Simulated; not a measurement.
A crystal relaxed with r2SCAN in a plane-wave code has space group Pm-3m (No. 221) and a = 3.981 Å.

```csv
atom,site,x,y,z
Ba,1a,0.0000,0.0000,0.0000
Xx,1b,0.5000,0.5000,0.5000
F,3c,0.0000,0.5000,0.5000
```

With r2SCAN the gap is 7.40 eV and direct, at Γ. HSE06 gives a direct gap of 8.75 eV at Γ. Meshes: r2SCAN 6×6×6, HSE06 4×4×4. r2SCAN's ε∞ is 2.5 in all directions.

Task: Which element is Xx?
A. Rb
B. Li
C. H
D. Au

Result: B. Xx is Li: a 5-atom cell of BaLiF3 (Pm-3m) from a materials database. Ba has 12 F at 2.82 Å; Li has 6 F at 1.99 Å; F has 2 Li at 1.99 Å and 4 Ba at 2.82 Å.

The values are computed, spin-unpolarised, and not measurements.

Spin-orbit coupling is left out.

The meshes of the hybrids are coarse, so their gaps aren't converged to the digits shown.

Timing: 8 timed runs behind this (inputs of 5 atoms) needed 1.2 to 52 s of wall time each (median 5.2 s), on 2 threads of AMD EPYC 7R13 (Zen 3), plus one NVIDIA H100 GPU for 2 of the runs. The hosts were shared, and the program was a development build.
